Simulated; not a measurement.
**CoPd: equation of state with PBEsol**

Crystal: CoPd.

```
Pd Co
1.0
     1.34593    0.77707    4.29392
    -1.34593    0.77707    4.29392
     0.00000   -1.55415    4.29392
Pd Co
1 1
Direct
  0.50000 0.50000 0.50000
  0.00000 0.00000 0.00000
```

The cell comes from a database or a generator and needn't be the stable form of this composition.

```json
{
  "Program": "unnamed code",
  "Task": "equation of state",
  "Functional": "PBEsol",
  "Potentials or basis": "built-in PAW",
  "Cutoff": "420 eV",
  "Density cutoff": "1680 eV",
  "k mesh": "11 × 11 × 11",
  "Occupations": "fermi-dirac, width 0.05 eV",
  "Spin": "collinear spin, ferromagnetic start",
  "Starting moments": "[0.0, 2.0] μB"
}
```

The equilibrium volume is 12.77 Å³/atom. The bulk modulus at fixed shape and positions is 215 GPa. The pressure derivative of the bulk modulus is 5.1.

Energy against volume, from the lowest point:
| volume (Å³/atom) | energy (meV/atom) |
| --- | --- |
| 12.665 | 0.00 |
| 12.934 | 0.86 |
| 13.203 | 8.76 |
| 13.473 | 22.86 |
| 13.742 | 42.42 |
| 14.012 | 66.76 |
| 14.281 | 95.28 |

All runs of the series together: 2.8 min on 2 threads of Intel(R) Xeon(R) Processor @ 2.50GHz (Skylake/Cascade Lake), with other jobs on the host.

Caveat: the cell was scaled at fixed shape and fractional positions, which overstates the stiffness of a crystal with free parameters, most of all of layers and chains.
